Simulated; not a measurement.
Compressing GaP: a fit and a missing row

GaP, F-43m, a = 5.451 Å. The program: r2SCAN, PAW, 500 eV, Γ-centred 8×8×8 mesh on 2 atoms, Gaussian smearing 0.02 eV; no spin polarisation. Symmetry fixes shape and atoms, so the cell is only scaled; pressure is positive in compression.

| V (Å³/atom) | P (GPa) |
| --- | --- |
| 19.026 | 6.28 |
| 19.633 | ? |
| 20.240 | 0.04 |
| 20.848 | -2.39 |
| 21.455 | -4.46 |

Q: Take V0 = 20.240 Å³/atom, count pressures from its P0 = 0.04 GPa, fit the third-order Birch–Murnaghan form to the other rows, and predict the missing pressure.

A: With the Eulerian strain f = ½[(V0/V)^(2/3) − 1] and y = (P − P0)/[3f(1 + 2f)^(5/2)], the form is the line y = B0 + 1.5 B0 (B0′ − 4) f. Rows (f, y): 0.02105, 89.1; -0.00977, 87.1; -0.01906, 86.7. Means f = -0.002593, y = 87.633; Σ(Δf)² = 0.0008817, ΣΔfΔy = 0.05387; the slope is their ratio. y = 87.79 + 61.10 f GPa, so B0 = 87.8 GPa and B0′ = 4 + 2 × (61.10)/(3 × 87.79) = 4.46. At V = 19.633, f = 0.01025, y = 88.42 and P = 2.90 GPa. The run gave 2.91 GPa, so the fit is 0.01 GPa too low, a small miss on the scale of the series.

Timing: 8 of the runs behind this (inputs of 2 atoms) needed 3.1 to 9.9 s of wall time each (median 4.2 s), on one thread of Arm Neoverse V1 or Intel Xeon Platinum 8488C (Sapphire Rapids). The hosts were shared, so the times are rough. The program was a development build.
